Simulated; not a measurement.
# YZn (Fm-3m): notebook

Runs on YZn. Level: PBEsol. Tasks: relaxation of cell and atoms.

Everything below comes from runs of the program. Logs are shortened: lines on timing, memory, paths and dates and some standing lists are left out, and cuts for length are marked.

## 1. Starting point

It takes space group Fm-3m (No. 225, cubic). The conventional cell has a = 5.926 Å, b = 5.926 Å, c = 5.926 Å, α = 90.00°, β = 90.00°, γ = 90.00°. Around Y (site symmetry m-3m) lie 6 Zn at 2.96 Å. Around Zn (site symmetry m-3m) lie 6 Y at 2.96 Å.

The cell comes from a database or a generator and needn't be the stable form of this composition.

## 2. Relaxation of cell and atoms, PBEsol

File input.yaml:

```yaml
crystal:
  lattice:
    - [0.0, 2.962987, 2.962987]
    - [2.962987, 0.0, 2.962987]
    - [2.962987, 2.962987, 0.0]
  atoms:
    - { symbol: "Y", position: [0.0, 0.0, 0.0] }
    - { symbol: Zn, position: [0.5, 0.5, 0.5] }
hamiltonian:
  xc: pbesol
  pseudopotentials: { kind: paw }
kpoints:
  mp_grid: { grid: [8, 8, 8] }
scf:
  occupations: { method: fermi_dirac, width: 0.05 }
output:
  forces: true
  stress: true
  eigenvalues: true
relax:
  f_tol: 0.01
  max_steps: 40
  cell: { stress_tol: 0.05 }
```

Potentials or basis: built-in PAW.

Started as:

```
$ dft run input.yaml --threads 2 --pin off --max-ram 5632MiB --backend cpu --events-out ev --progress --plain --runs-dir out
```

The log of the run:

```text
Warning: RAYON_NUM_THREADS=2 ignored (pool sized by the plan → 2); use --threads N
Engine: dft, aarch64-unknown-linux-gnu
Pseudopotentials: kind: paw
Pseudopotential: Y, paw, valence charge 11, recommended cutoff 420 eV (normal), Y.paw
Pseudopotential: Zn, paw, valence charge 12, recommended cutoff 420 eV (normal), Zn.paw
Functional definition: PBEsol
  exchange = pbesol_x
  correlation = pbesol_c
Crystal: 2 atoms, lattice volume = 52.026 Å³
Basis set: ecut = 420 eV, 965 PW (Γ), exchange–correlation on 60×60×60 points (8 copies of the dense FFT grid, shifted against one another)
Bands: 16, of which v1, the nominal top of the filled ones, is band 12 counted from 1 (11 counted from 0)
Symmetry: 48 space group operations
Space group: Fm-3m (ITA 225), of the structure as read, at distance tolerance 3.7e-5 Å
k-points: 29 of 512
Non-local potential: Y, projectors of the file, l = 0: 3, l = 1: 2, l = 2: 2, l = 3: 1
Non-local potential: Zn, projectors of the file, l = 0: 2, l = 1: 2, l = 2: 3, l = 3: 1
PAW form: soft (Blöchl's): semilocal exchange-correlation on the pseudo side does not see the compensation charge
PAW frozen core: Y, regenerated for the run's functional, and the local potential with it (the file was generated under x = pbe(κ = 0.804, μ = 0.2195149727645171), c = pbe(β = 0.06672455060314922))
PAW frozen core: Zn, regenerated for the run's functional, and the local potential with it (the file was generated under x = pbe(κ = 0.804, μ = 0.2195149727645171), c = pbe(β = 0.06672455060314922))
PAW one-centre angular grid: Y, 590 points (default); XC on 64 Gauss nodes
PAW one-centre angular grid: Zn, 590 points (default); XC on 64 Gauss nodes
Initial density: superposition of atomic densities (neutral atoms: chi_scale 0, normalization atom), corrected by the library's trained network
Initial wavefunctions: pseudopotential atomic-orbital guess
Functional: x = pbesol(κ = 0.804, μ = 0.12345679012345678), c = pbesol(β = 0.046)
SCF iter   1: F=—  HF=-7076.072618 eV  |F-HF|=—  |Δ(HF+E_count)|=         —  Δρ=2.67e-3  dr2=3.92e-3  ethr=1.77e-3  ⟨swp⟩=5.9  Hψ=2255  notcnv=0
preconditioner: auto → Kerker (q_TF=auto, 2.381 Å⁻¹)  [metal: Δε(μ)=0.070 eV  Ē_g=12.913 eV  σ=0.050 eV  W_gap=0.34  n_scr=14 (ndim 8)  ℏωp=23.6 eV  f_vac=0.000  D(μ)=1.69/eV (n_scr^D=14)]
SCF iter   2: F=—  HF=-7076.071165 eV  |F-HF|=—  |Δ(HF+E_count)|=   1.45e-3  Δρ=1.65e-3  dr2=1.70e-3  ethr=1.71e-5  ⟨swp⟩=2.5  Hψ=964  notcnv=0
SCF iter   3: F=—  HF=-7076.070818 eV  |F-HF|=—  |Δ(HF+E_count)|=   3.47e-4  Δρ=5.65e-4  dr2=1.79e-4  ethr=7.39e-6  ⟨swp⟩=2.6  Hψ=738  notcnv=0
SCF iter   4: F=—  HF=-7076.070752 eV  |F-HF|=—  |Δ(HF+E_count)|=   6.59e-5  Δρ=3.75e-4  dr2=3.85e-5  ethr=7.76e-7  ⟨swp⟩=2.0  Hψ=672  notcnv=0
SCF iter   5: F=—  HF=-7076.070738 eV  |F-HF|=—  |Δ(HF+E_count)|=   1.38e-5  Δρ=9.00e-5  dr2=4.14e-6  ethr=1.68e-7  ⟨swp⟩=2.0  Hψ=607  notcnv=0
SCF iter   6: F=—  HF=-7076.070738 eV  |F-HF|=—  |Δ(HF+E_count)|=   1.56e-7  Δρ=2.81e-5  dr2=3.72e-7  ethr=1.80e-8  ⟨swp⟩=1.4  Hψ=474  notcnv=0
SCF iter   7: F=-7076.070738 eV  HF=-7076.070738 eV  |F-HF|=2.80e-8  |Δ(HF+E_count)|=   4.82e-8  Δρ=8.52e-6  dr2=2.22e-8  ethr=4.35e-10  ⟨swp⟩=4.2  Hψ=1595  notcnv=0
SCF 1 converged in 7 iterations: F = -7076.070738 eV  dr2 = 2.22e-8
relax step   1: F+E_penalty+E_count = -7076.07073766 eV  Δ(F+E_penalty+E_count) = +0.000e0 eV  max|allowed force component| = 3.050e-29 eV/Å  Δτ_max = 0.0000 Å  P = -2.576 GPa  Ω = 52.026 Å³  (7 SCF iters, dr2 threshold 1.00e-7 eV, accepted)
Crystal: 2 atoms, lattice volume = 48.437 Å³
Basis set: ecut = 420 eV, 941 PW (Γ), exchange–correlation on 60×60×60 points (8 copies of the dense FFT grid, shifted against one another)
Initial density: handed on by an earlier stage of this run
Initial wavefunctions: those handed on with the density
iter 1 solved again at ethr=9.01e-5 eV; its pass at ethr=3.10e-3 eV (dr2=2.07e-2 eV) is discarded
SCF iter   1: F=—  HF=-7076.094649 eV  |F-HF|=—  |Δ(HF+E_count)|=         —  Δρ=6.83e-3  dr2=2.10e-2  ethr=9.01e-5  ⟨swp⟩=1.0  Hψ=2859  notcnv=0
preconditioner: auto → Kerker (q_TF=auto, 2.410 Å⁻¹)  [metal: Δε(μ)=0.036 eV  Ē_g=12.991 eV  σ=0.050 eV  W_gap=0.17  n_scr=14 (ndim 8)  ℏωp=24.4 eV  f_vac=0.000  D(μ)=1.72/eV (n_scr^D=14)]
[... 15 lines left out ...]
SCF iter   5: F=—  HF=-7076.092012 eV  |F-HF|=—  |Δ(HF+E_count)|=   4.26e-6  Δρ=2.51e-5  dr2=6.60e-7  ethr=4.09e-8  ⟨swp⟩=2.0  Hψ=649  notcnv=0
SCF iter   6: F=-7076.092012 eV  HF=-7076.092012 eV  |F-HF|=1.69e-9  |Δ(HF+E_count)|=   2.16e-7  Δρ=5.14e-6  dr2=1.43e-8  ethr=8.70e-10  ⟨swp⟩=5.3  Hψ=2033  notcnv=0
SCF 3 converged in 6 iterations: F = -7076.092012 eV  dr2 = 1.43e-8
relax step   3: F+E_penalty+E_count = -7076.09201205 eV  Δ(F+E_penalty+E_count) = -4.280e-3 eV  max|allowed force component| = 2.288e-29 eV/Å  Δτ_max = 0.0000 Å  P = -0.100 GPa  Ω = 49.610 Å³  energy of the carried Pulay correction = +3.256e-4 eV  (6 SCF iters, dr2 threshold 2.00e-7 eV, accepted)
Crystal: 2 atoms, lattice volume = 49.527 Å³
iter 1 solved again at ethr=4.05e-8 eV; its pass at ethr=3.10e-3 eV (dr2=9.33e-6 eV) is discarded
SCF iter   1: F=—  HF=-7076.092053 eV  |F-HF|=—  |Δ(HF+E_count)|=         —  Δρ=1.58e-4  dr2=1.16e-5  ethr=4.05e-8  ⟨swp⟩=2.2  Hψ=2609  notcnv=0
preconditioner: auto → Kerker (q_TF=auto, 2.401 Å⁻¹)  [metal: Δε(μ)=0.058 eV  Ē_g=13.054 eV  σ=0.050 eV  W_gap=0.28  n_scr=14 (ndim 8)  ℏωp=24.2 eV  f_vac=0.000  D(μ)=1.71/eV (n_scr^D=14)]
SCF iter   2: F=—  HF=-7076.092051 eV  |F-HF|=—  |Δ(HF+E_count)|=   2.04e-6  Δρ=3.78e-5  dr2=7.44e-7  ethr=4.05e-8  ⟨swp⟩=2.0  Hψ=653  notcnv=0
SCF iter   3: F=—  HF=-7076.092051 eV  |F-HF|=—  |Δ(HF+E_count)|=   7.51e-7  Δρ=3.25e-5  dr2=8.94e-7  ethr=3.24e-9  ⟨swp⟩=2.0  Hψ=617  notcnv=0
SCF iter   4: F=—  HF=-7076.092050 eV  |F-HF|=—  |Δ(HF+E_count)|=   2.91e-7  Δρ=1.03e-5  dr2=1.05e-7  ethr=3.24e-9  ⟨swp⟩=2.0  Hψ=652  notcnv=0
SCF iter   5: F=-7076.092050 eV  HF=-7076.092050 eV  |F-HF|=7.43e-9  |Δ(HF+E_count)|=   1.94e-8  Δρ=2.81e-6  dr2=8.59e-9  ethr=1.08e-10  ⟨swp⟩=4.7  Hψ=1548  notcnv=0
SCF 4 converged in 5 iterations: F = -7076.092050 eV  dr2 = 8.59e-9
relax step   4: F+E_penalty+E_count = -7076.09205028 eV  Δ(F+E_penalty+E_count) = -3.824e-5 eV  max|allowed force component| = 1.453e-29 eV/Å  Δτ_max = 0.0000 Å  P = -0.004 GPa  Ω = 49.527 Å³  energy of the carried Pulay correction = +3.370e-4 eV  (5 SCF iters, dr2 threshold 2.49e-8 eV, accepted)
Initial wavefunctions: pseudopotential atomic-orbital guess (no wavefunctions were taken with the density)
iter 1 solved again at ethr=1.49e-7 eV; its pass at ethr=3.10e-3 eV (dr2=3.43e-5 eV) is discarded
SCF iter   1: F=—  HF=-7076.091732 eV  |F-HF|=—  |Δ(HF+E_count)|=         —  Δρ=3.73e-5  dr2=2.24e-7  ethr=1.49e-7  ⟨swp⟩=3.1  Hψ=3565  notcnv=0
preconditioner: auto → Kerker (q_TF=auto, 2.401 Å⁻¹)  [metal: Δε(μ)=0.058 eV  Ē_g=13.058 eV  σ=0.050 eV  W_gap=0.28  n_scr=14 (ndim 8)  ℏωp=24.2 eV  f_vac=0.000  D(μ)=1.71/eV (n_scr^D=14)]
SCF iter   2: F=—  HF=-7076.091733 eV  |F-HF|=—  |Δ(HF+E_count)|=   7.29e-7  Δρ=6.59e-5  dr2=1.18e-6  ethr=9.73e-10  ⟨swp⟩=2.1  Hψ=693  notcnv=0
SCF iter   3: F=—  HF=-7076.091732 eV  |F-HF|=—  |Δ(HF+E_count)|=   1.13e-7  Δρ=1.02e-5  dr2=2.70e-8  ethr=9.73e-10  ⟨swp⟩=2.0  Hψ=677  notcnv=0
SCF iter   4: F=—  HF=-7076.091732 eV  |F-HF|=—  |Δ(HF+E_count)|=   1.09e-7  Δρ=3.20e-6  dr2=2.10e-9  ethr=1.18e-10  ⟨swp⟩=2.0  Hψ=676  notcnv=0
SCF iter   5: F=—  HF=-7076.091732 eV  |F-HF|=—  |Δ(HF+E_count)|=   9.79e-9  Δρ=5.09e-7  dr2=9.76e-11  ethr=9.15e-12  ⟨swp⟩=2.0  Hψ=616  notcnv=0
SCF iter   6: F=-7076.091732 eV  HF=-7076.091732 eV  |F-HF|=5.46e-12  |Δ(HF+E_count)|=  5.28e-11  Δρ=1.21e-7  dr2=9.36e-12  ethr=1.00e-12  ⟨swp⟩=5.8  Hψ=1863  notcnv=0
SCF 5 converged in 6 iterations: F = -7076.091732 eV  dr2 = 9.36e-12
relax step   5: F+E_penalty+E_count = -7076.09173232 eV  Δ(F+E_penalty+E_count) = +3.180e-4 eV  max|allowed force component| = 2.281e-29 eV/Å  Δτ_max = 0.0000 Å  P = -0.005 GPa  Ω = 49.527 Å³  stress off target by 5.48e-3 GPa  SCF on the basis re-selected at this cell (its energy is not comparable with the rows above)  (6 SCF iters)
basis re-selected at this cell: Δ(F+E_penalty+E_count) = +3.180e-4 eV, ΔP = -0.002 GPa vs the last step (what re-selecting the basis moved, of the pressure what is left beyond the Pulay correction that the steps carried, after the strain that the cell walked since its last selection, with what the two solves' SCF thresholds leave and, on support functions, any second-order correction that the steps lacked; it is no measure of the basis error at this ecutwfc). This SCF's stress stands 5.48e-3 GPa from its target on what of the cell is left free (relax.cell.stress_tol is 5.00e-2 GPa) and its largest allowed force component is 2.28e-29 eV/Å (relax.f_tol is 1.00e-2 eV/Å): within both
SCF converged after 6 iterations
Free energy (F): -7076.091732 eV
Harris-Foulkes:  -7076.091732 eV  (|F-HF|=5.46e-12)
Internal energy: -7076.076974 eV  (E = F + TS)
E sigma→0 (E₀):  -7076.084353 eV
Entropy (-TS):   -0.014758 eV (-7.379 meV/atom)
Fermi energy:    9.046102 eV
--- Per-component energies (eV) ---
  E_band       = -95.927816
  E_kinetic    = 435.555566
  E_local      = -2401.627811  (includes V_loc(G=0)·N_el)
  E_nonlocal   = 660.471674
  E_hartree    = 950.817740
  E_xc         = -307.999670
  E_vxc        = -251.245385  (∫ρ·V_xc dr)
  E_paw        = -4558.344254  (= ΣΔE_a)
  E_vpaw       = -440.717059  (= ΣTr[D̂ρ^β])
  E_aug_tail   = -0.000380  (compensation charges beyond the density's cutoff)
  E_ewald      = -1855.895966
  E_core_change = 0.946128  (= ΣΔE_core)
  E_smearing   = -0.014758  (= −TS)
  E_closure    = -0.000000  (closes the sum)
  Σ components = -7076.091732   (vs F -7076.091732, Δ=0.00e0)
--- Forces (eV/Å), atoms counted from 1 ---
  atom   1  Y     -0.00000000     0.00000000     0.00000000
  atom   2  Zn     0.00000000    -0.00000000     0.00000000
  max |Σ_I F_I| component: 4.27e-29 eV/Å
--- Stress (GPa, compression-positive) ---
       -0.005476       0.000000       0.000000
        0.000000      -0.005476      -0.000000
        0.000000      -0.000000      -0.005476
  P = ⅓ Tr σ = -0.0055 GPa (-0.055 kbar)
--- Band table (eV; the first three rows and the last of 29) ---
  k-point 0: bands = ["-33.5753", "-13.5283", "-13.5283", "-13.5283", "1.7787", "1.7787", "1.8781", "1.8781", "1.8781", "2.4439", "10.7538", "10.7538", "10.7538", "11.8383", "11.8383", "14.1719"]
  k-point 1: bands = ["-33.5737", "-13.5532", "-13.5320", "-13.5320", "1.7974", "1.7974", "1.8818", "1.8902", "1.8902", "2.6948", "10.2195", "10.6872", "10.6872", "11.4175", "11.4175", "13.6880"]
  k-point 2: bands = ["-33.5698", "-13.6125", "-13.5411", "-13.5411", "1.8428", "1.8428", "1.8912", "1.9206", "1.9206", "3.4141", "8.9519", "9.9891", "9.9891", "11.6664", "11.6664", "13.1685"]
  k-point 28: bands = ["-33.5608", "-13.6311", "-13.6311", "-13.5935", "1.8200", "1.8924", "1.9109", "1.9109", "2.0014", "5.2480", "8.4378", "8.4378", "9.0196", "12.9147", "12.9147", "13.2137"]
--- Relaxed structure (4 steps of the walk, 4 accepted, 1 SCFs on fresh bases) ---
  F+E_penalty+E_count = -7076.09173232 eV   max|allowed force component| = 2.281e-29 eV/Å   (the final SCF, on the basis selected at the relaxed cell)
  cell:  # Å, volume = 49.5270 Å³
    - [-2.904362058750486e-33, 2.914768645162889, 2.914768645162889]
    - [2.914768645162889, -1.9106732370322858e-33, 2.914768645162889]
    - [2.914768645162889, 2.914768645162889, -1.5285203345651165e-33]
  atoms:
    - { symbol: Y, position: [6.770792532856531e-36, -6.093713279636985e-36, -1.083326805246201e-35] }
    - { symbol: Zn, position: [0.5, 0.5, 0.5] }
```

It took 4.5 s on 2 threads of Arm Neoverse V1, shared host; peak memory 0.34 GiB.

Results:

```
Free energy                            : -7076.0917 eV
Relaxed volume                         : 24.76 Å³/atom
Relaxed cell                           : a = 4.122 Å, b = 4.122 Å, c = 4.122 Å, α = 60.00°, β = 60.00°, γ = 60.00°
Space group after relaxing (to 0.05 Å) : Fm-3m (No. 225)
Energy gained by relaxing              : 10.5 meV/atom
Ionic steps                            : 5
Pressure after relaxing                : 0.0 GPa
Band gap on the k mesh                 : none (metal or under the smearing width)
```

The path:
```
step  energy change (eV)  largest force (eV/Å)  volume (Å³)
   1              0.0000                0.0000        52.03
   2             -0.0170                0.0000        48.44
   3             -0.0213                0.0000        49.61
   4             -0.0213                0.0000        49.53
   5             -0.0210                0.0000        49.53
```

Final structure:
```
Y Zn
1.0
     0.00000    2.91477    2.91477
     2.91477    0.00000    2.91477
     2.91477    2.91477    0.00000
Y Zn
1 1
Cartesian
  0.0000 0.0000 0.0000
  2.9148 2.9148 2.9148
```

Caveat: the plane-wave basis is chosen anew once the cell has moved, so the energies of steps on either side of that aren't comparable; the PAW data sets come from PBE, with cores solved anew for the run's functional, which leaves a small shift of forces and pressure.

## 3. Relaxation of cell and atoms, PBEsol, target pressure 2 GPa, at which the enthalpy is minimised

Changes to input.yaml since step 2:

```diff
@@ -19,2 +19,6 @@
   eigenvalues: true
+  write_density: true
+  write_potential: true
+  elf: true
+  volumetric_format: npy
 relax:
@@ -22,2 +26,2 @@
   max_steps: 40
-  cell: { stress_tol: 0.05 }
+  cell: { stress_tol: 0.05, p_target: 2.0 }
```

Potentials or basis: built-in PAW.

Started as:

```
$ dft run input.yaml --threads 2 --pin off --max-ram 5632MiB --backend cpu --events-out ev --progress --plain --runs-dir out
```

The log of the run:

```text
Warning: RAYON_NUM_THREADS=2 ignored (pool sized by the plan → 2); use --threads N
[... 7 set-up lines as earlier in the session ...]
Crystal: 2 atoms, lattice volume = 52.026 Å³
Basis set: ecut = 420 eV, 965 PW (Γ), exchange–correlation on 60×60×60 points (8 copies of the dense FFT grid, shifted against one another)
Bands: 16, of which v1, the nominal top of the filled ones, is band 12 counted from 1 (11 counted from 0)
[... 2 set-up lines as earlier in the session ...]
k-points: 29 of 512
[... 8 set-up lines as earlier in the session ...]
[... 78 lines left out ...]
  E_paw        = -4558.114746  (= ΣΔE_a)
  E_vpaw       = -440.296676  (= ΣTr[D̂ρ^β])
  E_aug_tail   = -0.000380  (compensation charges beyond the density's cutoff)
  E_ewald      = -1875.815588
  E_core_change = 0.946128  (= ΣΔE_core)
  E_smearing   = -0.014589  (= −TS)
  E_closure    = 0.000000  (closes the sum)
  Σ components = -7076.082424   (vs F -7076.082424, Δ=0.00e0)
--- Forces (eV/Å), atoms counted from 1 ---
  atom   1  Y     -0.00000000     0.00000000    -0.00000000
  atom   2  Zn     0.00000000    -0.00000000     0.00000000
  max |Σ_I F_I| component: 1.41e-28 eV/Å
--- Stress (GPa, compression-positive) ---
        1.969667      -0.000000      -0.000000
       -0.000000       1.969667      -0.000000
        0.000000      -0.000000       1.969667
  P = ⅓ Tr σ = 1.9697 GPa (19.697 kbar)
--- Band table (eV; the first three rows and the last of 29) ---
  k-point 0: bands = ["-33.0925", "-13.0507", "-13.0507", "-13.0507", "2.0881", "2.0881", "2.1922", "2.1922", "2.1922", "2.7156", "11.1657", "11.1657", "11.1657", "12.3078", "12.3078", "14.6678"]
  k-point 1: bands = ["-33.0906", "-13.0793", "-13.0551", "-13.0551", "2.1088", "2.1088", "2.1964", "2.2055", "2.2055", "2.9754", "10.6137", "11.0978", "11.0978", "11.8631", "11.8631", "14.2014"]
  k-point 2: bands = ["-33.0859", "-13.1472", "-13.0654", "-13.0654", "2.1593", "2.1593", "2.2072", "2.2387", "2.2387", "3.7180", "9.3243", "10.3774", "10.3774", "12.1149", "12.1149", "13.6856"]
  k-point 28: bands = ["-33.0754", "-13.1678", "-13.1678", "-13.1252", "2.1363", "2.2134", "2.2281", "2.2281", "2.3265", "5.5815", "8.8047", "8.8047", "9.4045", "13.4138", "13.4138", "13.7315"]
--- Relaxed structure (4 steps of the walk, 4 accepted, 1 SCFs on fresh bases) ---
  F+E_penalty+E_count = -7076.08242436 eV   max|allowed force component| = 8.099e-29 eV/Å   (the final SCF, on the basis selected at the relaxed cell)
  cell:  # Å, volume = 47.9659 Å³
    - [8.662132455922502e-34, 2.883816193686633, 2.883816193686633]
    - [2.883816193686633, 1.5986729753209913e-33, 2.883816193686633]
    - [2.883816193686633, 2.883816193686633, 6.241830740297097e-34]
  atoms:
    - { symbol: Y, position: [4.739554773107368e-36, -1.0833268052519894e-35, -2.3020694611362808e-35] }
    - { symbol: Zn, position: [0.49999999999999994, 0.49999999999999994, 0.49999999999999994] }
```

It took 4.9 s on 2 threads of Arm Neoverse V1, shared host; peak memory 0.34 GiB.

Results:

- Free energy: -7076.0824 eV
- Relaxed volume: 23.98 Å³/atom
- Relaxed cell: a = 4.078 Å, b = 4.078 Å, c = 4.078 Å, α = 60.00°, β = 60.00°, γ = 60.00°
- Space group after relaxing (to 0.05 Å): Fm-3m (No. 225)
- Energy change on relaxing (the enthalpy is what falls): -5.8 meV/atom
- Ionic steps: 5
- Pressure after relaxing: 2.0 GPa
- Band gap on the k mesh: none (metal or under the smearing width)

The path:
```
step  energy change (eV)  largest force (eV/Å)  volume (Å³)
   1              0.0000                0.0000        52.03
   2              0.0369                0.0000        45.77
   3             -0.0151                0.0000        48.22
   4             -0.0122                0.0000        47.97
   5             -0.0117                0.0000        47.97
```

Final structure:
```
Y Zn
1.0
     0.00000    2.88382    2.88382
     2.88382    0.00000    2.88382
     2.88382    2.88382    0.00000
Y Zn
1 1
Direct
  0.00000 0.00000 0.00000
  0.50000 0.50000 0.50000
```

Levels at points of the mesh, in eV from the Fermi level:
```
             k point  band 7  band 8  band 9  band 10  band 11  band 12  band 13  band 14  band 15  band 16
  (0.00, 0.00, 0.00)   -7.22   -7.22   -7.22    -6.69     1.76     1.76     1.76     2.90     2.90     5.26
 (0.00, 0.00, -0.50)   -7.18   -7.12   -7.12    -3.46    -2.84     0.10     0.10     3.72     3.72     4.52
(0.00, -0.50, -0.50)   -7.26   -7.08   -7.08    -4.37    -0.76     0.04     2.67     2.67     3.81     4.32
```

Caveat: the plane-wave basis is chosen anew once the cell has moved, so the energies of steps on either side of that aren't comparable; the PAW data sets come from PBE, with cores solved anew for the run's functional, which leaves a small shift of forces and pressure.

[end of part 1 of 2]
